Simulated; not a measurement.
Structure: a 5-atom cell of PbF4 started from a crystallographic database, at its r2SCAN+rVV10 minimum. The symmetry is I4/mmm (No. 139, tetragonal); a = 4.276 Å, c = 7.719 Å in the conventional setting, 14.11 Å³ an atom. Pb is surrounded by 6 F at 1.97–2.14 Å; F is surrounded by 1 Pb at 1.97 Å; F is surrounded by 2 Pb at 2.14 Å.

The questions ask for values computed with an electronic-structure code on this geometry. No spin polarisation and no zero-point or thermal motion.

(1) What gap does PBE give, and where are the band edges?

(2) How does the gap change from PBE to LDA (8×8×8)?

(3) What does r2SCAN give for the gap (8×8×8 mesh)?

(4) Estimate the gap with DDH-PBE0 on 6×6×6.

(5) Order these levels by the gap that they give, smallest first.
A. r2SCAN
B. DDH-PBE0
C. Hartree-Fock
D. LDA
E. PBE0
F. HSE06
G. PBE

(6) What are ε∞ and the Born charges with r2SCAN?

## Answers

(1) The PBE gap is indirect, 2.15 eV (X to Γ), below the direct gap of 2.32 eV at Γ.

(2) The LDA gap is indirect, 1.98 eV (X to Γ), below the direct gap of 2.16 eV at Γ. The gap differs by -0.17 eV from PBE's.

(3) With r2SCAN the valence top lies at X and the conduction bottom at Γ, 2.70 eV higher; the smallest vertical gap, at Γ, is 2.87 eV. The gap differs by +0.55 eV from PBE's.

(4) The DDH-PBE0 gap is indirect, 5.33 eV (X to Γ), below the direct gap of 5.91 eV at Γ. The share of exact exchange is 0.327. The gap differs by +3.18 eV from PBE's.

(5) D (1.98 eV), G (2.15 eV), A (2.70 eV), F (3.84 eV), E (4.59 eV), B (5.33 eV), C (12.68 eV).

(6) The electronic dielectric tensor ε∞ is 2.85 along x and y, 2.80 along z. Born charges, averaged over directions: Pb +4.19, F -1.30 to -0.80 e. The program notes that the ground state's band table doesn't vouch for all the bands that the response reads.

Spin-orbit coupling is left out; in compounds of Pb, Bi, Tl or Hg it can lower a gap by up to about 1 eV, split its edges or invert the bands.

Timing: 11 timed runs behind this (inputs of 5 atoms) took 3.2 to 76 s of wall time each (median 47 s), on 2 threads of AMD EPYC 7R13 (Zen 3), plus one NVIDIA H100 GPU for 6 of the runs. Of these: LDA single point, 3.2 s on 2 threads; PBE band structure, 4 s on 2 threads; r2SCAN single point, 5.8 s on 2 threads; PBE0 single point, 44 s on one NVIDIA H100 GPU, with 2 threads; r2SCAN+rVV10 relaxation, 67 s on 2 threads; HSE06 single point, 76 s on one NVIDIA H100 GPU, with 2 threads. This isn't a like-for-like benchmark. The hosts were shared, so the times are rough. The program was a development build.
